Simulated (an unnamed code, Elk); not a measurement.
## ZnCu: Fourier components of the all-electron density

```xyz
2
Lattice="2.9450 0.0000 0.0000 0.0000 2.9450 0.0000 0.0000 0.0000 2.9450" Properties=species:S:1:pos:R:3 pbc="T T T"
Zn    1.4725    1.4725    1.4725
Cu    0.0000    0.0000    0.0000
```

Atoms are numbered in the order listed.

The cell is COD entry 9008814, as deposited and not checked against the literature; nothing was relaxed.

Level of theory: Elk 11.2.3 with local patches, DFT, PBE, all-electron APW+lo, Dirac cores, scalar-relativistic bands.

Sampling and basis: a Γ-centred 11×11×11 k mesh, Fermi–Dirac smearing of 0.0816 eV, R·Kmax = 8 on the mean sphere radius, lmax = 10, no spin polarisation; the unnamed code's LAPW agrees with Elk's plain run of this crystal in finding no gap (where the two part, Elk's levels and gaps are left out).

|F| is in electrons for the cell listed above (2 atoms), for atoms at rest (no thermal factor, no anomalous dispersion); h k l refer to that cell's reciprocal vectors, one member of each set of equal d and |F|.

```json
{"h k l": "1 0 0", "count": "6", "d (Å)": "2.9450", "sin θ/λ (1/Å)": "0.170", "F modulus (e)": "0.86"}
{"h k l": "0 1 -1", "count": "12", "d (Å)": "2.0824", "sin θ/λ (1/Å)": "0.240", "F modulus (e)": "44.32"}
{"h k l": "1 1 -1", "count": "8", "d (Å)": "1.7003", "sin θ/λ (1/Å)": "0.294", "F modulus (e)": "0.93"}
{"h k l": "2 0 0", "count": "6", "d (Å)": "1.4725", "sin θ/λ (1/Å)": "0.340", "F modulus (e)": "37.56"}
{"h k l": "1 0 2", "count": "24", "d (Å)": "1.3170", "sin θ/λ (1/Å)": "0.380", "F modulus (e)": "?"}
{"h k l": "1 1 2", "count": "24", "d (Å)": "1.2023", "sin θ/λ (1/Å)": "0.416", "F modulus (e)": "32.87"}
{"h k l": "0 2 -2", "count": "12", "d (Å)": "1.0412", "sin θ/λ (1/Å)": "0.480", "F modulus (e)": "29.31"}
{"h k l": "1 2 -2", "count": "24", "d (Å)": "0.9817", "sin θ/λ (1/Å)": "0.509", "F modulus (e)": "0.82"}
{"h k l": "0 3 0", "count": "6", "d (Å)": "0.9817", "sin θ/λ (1/Å)": "0.509", "F modulus (e)": "0.81"}
{"h k l": "3 0 -1", "count": "24", "d (Å)": "0.9313", "sin θ/λ (1/Å)": "0.537", "F modulus (e)": "26.52"}
{"h k l": "3 1 1", "count": "24", "d (Å)": "0.8880", "sin θ/λ (1/Å)": "0.563", "F modulus (e)": "0.75"}
{"h k l": "2 -2 2", "count": "8", "d (Å)": "0.8501", "sin θ/λ (1/Å)": "0.588", "F modulus (e)": "24.29"}
{"h k l": "2 3 0", "count": "24", "d (Å)": "0.8168", "sin θ/λ (1/Å)": "0.612", "F modulus (e)": "0.68"}
{"h k l": "1 -2 -3", "count": "48", "d (Å)": "0.7871", "sin θ/λ (1/Å)": "0.635", "F modulus (e)": "22.50"}
{"h k l": "0 4 0", "count": "6", "d (Å)": "0.7363", "sin θ/λ (1/Å)": "0.679", "F modulus (e)": "?"}
{"h k l": "2 -2 -3", "count": "24", "d (Å)": "0.7143", "sin θ/λ (1/Å)": "0.700", "F modulus (e)": "0.57"}
{"h k l": "4 0 1", "count": "24", "d (Å)": "0.7143", "sin θ/λ (1/Å)": "0.700", "F modulus (e)": "0.56"}
{"h k l": "4 1 -1", "count": "24", "d (Å)": "0.6941", "sin θ/λ (1/Å)": "0.720", "F modulus (e)": "19.82"}
{"h k l": "3 3 0", "count": "12", "d (Å)": "0.6941", "sin θ/λ (1/Å)": "0.720", "F modulus (e)": "19.81"}
{"h k l": "3 3 1", "count": "24", "d (Å)": "0.6756", "sin θ/λ (1/Å)": "0.740", "F modulus (e)": "0.51"}
{"h k l": "2 4 0", "count": "24", "d (Å)": "0.6585", "sin θ/λ (1/Å)": "0.759", "F modulus (e)": "18.80"}
{"h k l": "2 4 -1", "count": "48", "d (Å)": "0.6427", "sin θ/λ (1/Å)": "0.778", "F modulus (e)": "0.46"}
{"h k l": "2 -3 3", "count": "24", "d (Å)": "0.6279", "sin θ/λ (1/Å)": "0.796", "F modulus (e)": "17.93"}
{"h k l": "2 -4 -2", "count": "24", "d (Å)": "0.6011", "sin θ/λ (1/Å)": "0.832", "F modulus (e)": "?"}
{"h k l": "3 4 0", "count": "24", "d (Å)": "0.5890", "sin θ/λ (1/Å)": "0.849", "F modulus (e)": "0.38"}
{"h k l": "5 0 0", "count": "6", "d (Å)": "0.5890", "sin θ/λ (1/Å)": "0.849", "F modulus (e)": "0.38"}
{"h k l": "3 -4 -1", "count": "48", "d (Å)": "0.5776", "sin θ/λ (1/Å)": "0.866", "F modulus (e)": "16.56"}
{"h k l": "5 0 -1", "count": "24", "d (Å)": "0.5776", "sin θ/λ (1/Å)": "0.866", "F modulus (e)": "16.58"}
```

Task: Fill in the row 2 -4 -2.

Result: |F| = 17.20 e.

Task: Fill in the row 1 0 2.

Result: |F| = 0.92 e.

Task: Fill in the row 0 4 0.

Result: |F| = 21.05 e.

Task: What is F(000)?

Result: The number of electrons in the cell, 59.

Wall time with 2 atoms in the input: unnamed code, 44 s on one thread of Intel Xeon Platinum 8259CL (Skylake/Cascade Lake). Time covers all that its run computed. The hosts were shared, so the times are rough. The unnamed code was a development build.
